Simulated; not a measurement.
## Convergence notes, G0W0 on MgBr2 (P-3m1)

A 3-atom cell of MgBr2 started from a crystallographic database, relaxed with r2SCAN+rVV10; one-shot G0W0 without spin-orbit coupling. No spin polarisation and no zero-point or thermal motion.

Space group P-3m1 (No. 164). a = 3.827 Å, b = 3.827 Å, c = 6.270 Å, α = 90.00°, β = 90.00°, γ = 120.00°

| atom | site | symmetry | x | y | z |
| --- | --- | --- | --- | --- | --- |
| Mg | 1a | -3m. | 0.0000 | 0.0000 | 0.0000 |
| Br | 2d | 3m. | 0.3333 | 0.6667 | 0.2392 |

Gaps are read over the mesh points alone. G0W0 here is at a finite number of bands, screening cutoff and k mesh, not at the basis limit.
```json
{"start": "r2SCAN", "potentials": "PAW", "frequency model": "contour deformation", "mesh": "6×6×4", "empty bands": "180", "screening cutoff (eV)": "100", "Kohn-Sham gap (eV)": "5.20", "G0W0 gap (eV)": "6.84"}
{"start": "r2SCAN", "potentials": "PAW", "frequency model": "contour deformation", "mesh": "6×6×4", "empty bands": "436", "screening cutoff (eV)": "180", "Kohn-Sham gap (eV)": "5.20", "G0W0 gap (eV)": "6.99"}
{"start": "r2SCAN", "potentials": "PAW", "frequency model": "contour deformation", "mesh": "6×6×4", "empty bands": "846", "screening cutoff (eV)": "260", "Kohn-Sham gap (eV)": "5.20", "G0W0 gap (eV)": "7.05"}
{"start": "HSE06", "potentials": "PAW", "frequency model": "contour deformation", "mesh": "6×6×4", "empty bands": "436", "screening cutoff (eV)": "180", "Kohn-Sham gap (eV)": "5.59", "G0W0 gap (eV)": "7.16"}
{"start": "PBE", "potentials": "PAW", "frequency model": "contour deformation", "mesh": "6×6×4", "empty bands": "436", "screening cutoff (eV)": "180", "Kohn-Sham gap (eV)": "4.36", "G0W0 gap (eV)": "6.60"}
{"start": "PBE0", "potentials": "PAW", "frequency model": "contour deformation", "mesh": "6×6×4", "empty bands": "436", "screening cutoff (eV)": "180", "Kohn-Sham gap (eV)": "6.29", "G0W0 gap (eV)": "7.37"}
{"start": "r2SCAN", "potentials": "PAW", "frequency model": "Godby-Needs pole", "mesh": "6×6×4", "empty bands": "436", "screening cutoff (eV)": "180", "Kohn-Sham gap (eV)": "5.20", "G0W0 gap (eV)": "6.94"}
{"start": "r2SCAN", "potentials": "PAW", "frequency model": "contour deformation", "mesh": "12×12×4", "empty bands": "129", "screening cutoff (eV)": "80", "Kohn-Sham gap (eV)": "5.20", "G0W0 gap (eV)": "6.76"}
{"start": "r2SCAN", "potentials": "norm-conserving", "frequency model": "contour deformation", "mesh": "6×6×4", "empty bands": "436", "screening cutoff (eV)": "180", "Kohn-Sham gap (eV)": "5.20", "G0W0 gap (eV)": "6.92"}
```

The quasiparticle gap on this mesh is 7.05 eV (direct at Γ), against 5.20 eV from r2SCAN: +1.85 eV. Renormalisation factors Z lie between 0.81 and 0.85.

Raising bands and cutoff together moves the gap by +0.15 eV (100 to 180 eV), then +0.06 eV (180 to 260 eV); the last step is still large, so the basis limit isn't reached. Starting from HSE06 (5.59 eV against r2SCAN's 5.20 eV) gives 7.16 eV, +0.17 eV from G0W0@r2SCAN at the same screening cutoff. Starting from PBE (4.36 eV against r2SCAN's 5.20 eV) gives 6.60 eV, -0.39 eV from G0W0@r2SCAN at the same screening cutoff. Starting from PBE0 (6.29 eV against r2SCAN's 5.20 eV) gives 7.37 eV, +0.38 eV from G0W0@r2SCAN at the same screening cutoff. The Godby-Needs plasmon pole differs from contour deformation by -0.05 eV. Norm-conserving potentials (wave cutoff 1143 eV against 500 eV) shift the quasiparticle gap by -0.07 eV and the r2SCAN gap by 0.00 eV. r2SCAN runs take a wave cutoff of 500 eV.

Cost: 9 timed runs behind this (inputs of 3 atoms) needed 30 s to 2.3 min of wall time each (median 80 s), on one NVIDIA H100 GPU, with 2 threads of AMD EPYC 7R13 (Zen 3). The hosts were shared, and the program was a development build.
